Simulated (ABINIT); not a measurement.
Runs of ABINIT 10.8.3 (patched build) on SiOs. Symmetry: Pm-3m, No. 221, cubic system. Conventional cell: a = 2.938 Å, b = 2.938 Å, c = 2.938 Å, α = 90.00°, β = 90.00°, γ = 90.00°. Os (site symmetry m-3m) has 8 Si at 2.54 Å as nearest neighbours. Si (site symmetry m-3m) has 8 Os at 2.54 Å as nearest neighbours. The cell comes from a database or a generator and needn't be the stable form of this composition.

```tsv
task	level	potentials or basis	spin	U	cell	k mesh	cutoff (eV)	smearing	start of the occupation matrix	double counting (usepawu)	occupation projector (dmatpuopt)	SCF steps with the typed occupation matrix (usedmatpu)	most SCF steps	other keys	mesh quality	gap on the mesh (eV)	pressure (GPa)	moment (μB)
real-space fields	revPBE+D3(BJ)+U	JTH PAW PBE v2.0	off	Os d U = 4 eV, J = 0.9 eV	volume scaled by 0.96	9 × 9 × 9	408	fixed	random	1	1	5	100	-	not flagged	none	7.7	-
single point	PBEsol+D4+U	JTH PAW PBE v2.0	SOC, no magnetisation	Os d U = 5.3 eV	as given	9 × 9 × 9	408	fixed	-	1	-	-	-	-	not flagged	none	-6.6	-
single point	SCAN+D3	PseudoDojo NC SR PBE v0.5 standard	off	-	volume scaled by 1.08	9 × 9 × 9	1197	cold-b (ABINIT) 0.05 eV	-	-	-	-	-	-	not flagged	none	(a)	-
single point	RPBE+D3(BJ)	PseudoDojo NC SR PBE v0.4 stringent	collinear, ferromagnetic start	-	cell strained at random at fixed volume	6 × 6 × 6	898	fermi-dirac 0.01 eV	-	-	-	-	-	-	coarse	none	-33.4	0.00
relaxation of the atoms	BLYP+U	JTH PAW PBE v2.0	off	Os d U = 4.5 eV, J = 0.9 eV	atoms relaxed from: atoms moved at random, drawn with an rms of 0.02 Å	6 × 6 × 6	408	cold-b (ABINIT) 0.136 eV	random	1	-	5	100	iscf = 17	not flagged	none	17.5	-
single point	BLYP+D3+U	JTH PAW PBE v2.0	off	Os d U = 1 eV, J = 0.7 eV	as given	9 × 9 × 9	408	gaussian 0.02 eV	-	1	3	-	-	-	not flagged	none	(b)	-
single point	LDA	JTH PAW LDA v2.0	collinear, ferromagnetic start	-	volume scaled by 0.96	9 × 9 × 9	408	fermi-dirac 0.02 eV	-	-	-	-	-	tolvrs = 1e-06; dg_ha = 37.5; nnsclo = 2	not flagged	none	8.1	0.00
```

Question: Fill in the values left out.

Answer: (a) -22.2; (b) 5.3.

Caveats: some runs use coarse meshes; pairwise dispersion overbinds metals, which lowers pressure and volume (some runs); the PAW data sets were made with another functional, which shifts forces and pressure a little (some runs); U without spin polarisation on a metal has little footing (some runs); the U is typed as a test and isn't derived for this compound (some runs); the potentials were made for another functional, which shifts forces and pressure (some runs); small starting moments can end in a higher magnetic state in this program (some runs); a meta-GGA on potentials with a model core is unreliable (some runs).

A k mesh can miss the band edges, and rows without SOC leave out spin-orbit coupling on Os.

A gap of «none» marks a metal or a gap under the smearing width.

The runs don't all hold the same shells in valence.

Runs at the PBE level aren't shown here.

Timing: 7 timed runs behind this (inputs of 2 atoms) took 6.8 s to 4.8 min of wall time each (median 36 s), on one thread of Intel Xeon 6975P-C (Granite Rapids). Of these: LDA single point, 6.8 s; BLYP+D3+U single point, 14 s; PBEsol+D4+U single point with spin-orbit coupling, 29 s; BLYP+U relaxation, 36 s; RPBE+D3(BJ) single point, 1.8 min; SCAN+D3 single point, 4.8 min. This isn't a like-for-like benchmark. The hosts were shared with other jobs, which can slow a run.
